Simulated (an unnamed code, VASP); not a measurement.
CdO (Monteponite): VASP beside the unnamed code

File INCAR:

```
PREC = Accurate ; ENCUT = 600
EDIFF = 1E-6 ; ISMEAR = -1
SIGMA = 0.05 ; LREAL = False
LASPH = True ; NELM = 60
ALGO = Normal ; ISIF = 3
LWAVE = False ; LCHARG = False
GGA = RE ; IBRION = 2
NSW = 40 ; EDIFFG = -0.005
```

KPOINTS

```
regular mesh
0
Gamma
  10 10 10
```

File POSCAR:

```
CdO
1.0
    0.0000000000      2.3495000000      2.3495000000
    2.3495000000      0.0000000000      2.3495000000
    2.3495000000      2.3495000000      0.0000000000
Cd O
1 1
Direct
    0.0000000000      0.0000000000      0.0000000000
    0.5000000000      0.5000000000      0.5000000000
```

input.yaml

```yaml
crystal:
  lattice:
    - [0.0, 2.3495, 2.3495]
    - [2.3495, 0.0, 2.3495]
    - [2.3495, 2.3495, 0.0]
  atoms:
    - { symbol: Cd, position: [0.0, 0.0, 0.0] }
    - { symbol: O, position: [0.5, 0.5, 0.5] }
hamiltonian:
  xc: revpbe
  pseudopotentials: { kind: paw }
kpoints:
  mp_grid: { grid: [10, 10, 10] }
scf:
  occupations: { method: fermi_dirac, width: 0.05 }
output:
  forces: true
  stress: true
  write_density: true
  write_potential: true
  elf: true
  volumetric_format: npy
relax:
  f_tol: 0.01
  max_steps: 40
  cell: { stress_tol: 0.05 }
```

Alike in both runs: task relaxation of cell and atoms; functional revPBE; k mesh 10 × 10 × 10; occupations fermi-dirac, width 0.05 eV; no spin polarisation.

|  | VASP | unnamed code |
| --- | --- | --- |
| version | VASP 6.6.1 | unnamed code |
| potentials or method | VASP PAW PBE potentials, release 64 (Cd, O) | unnamed-code PAW |
| plane-wave cutoff (eV) | 600 | 420 |
| valence electrons in the cell | 18 | 26 |

The unnamed code gave:

* gap on the k mesh at the Fermi level, each at its own relaxed structure (eV): none
* relaxed volume (Å³/atom): 13.89
* relaxed cell length with the largest relative difference (Å): 3.400
* energy change over the relaxation (meV/atom): -25

What did VASP give for the same quantities?

gap on the k mesh at the Fermi level, each at its own relaxed structure (eV): none; relaxed volume (Å³/atom): 14.01; relaxed cell length with the largest relative difference (Å): 3.409; energy change over the relaxation (meV/atom): -32.

A gap of «none» marks a metal or a gap that the smearing closes. The two sets of potentials don't hold the same shells in valence.

Caveats: this crystal is a semiconductor, whose small gap the functional closes, so the metal is an error of the method; the PAW data sets were made with another functional, which shifts forces and pressure a little (VASP); the plane-wave basis is chosen anew once the cell has moved, so the energies of steps on either side of that aren't comparable (unnamed code); the pressure holds a Pulay correction of +0.4 GPa for the finite cutoff (unnamed code); the PAW data sets come from PBE, with cores solved anew for the run's functional, which leaves a small shift of forces and pressure (unnamed code). revPBE gives volumes clearly too large for solids. Zero-point motion and thermal expansion aren't in these numbers.

Cost of the runs:

- unnamed code: 4.8 s of wall time on 2 threads of an Arm Neoverse V1, started by `dft run input.yaml --threads 2 --pin off --max-ram 5632MiB --backend cpu --events-out ev --progress --plain --runs-dir out`.

Each run was timed once on a host shared with other jobs, which can slow it. The unnamed code's time covers its whole relaxation, of 7 steps. The unnamed code was a development build. These times show the scale of the cost.
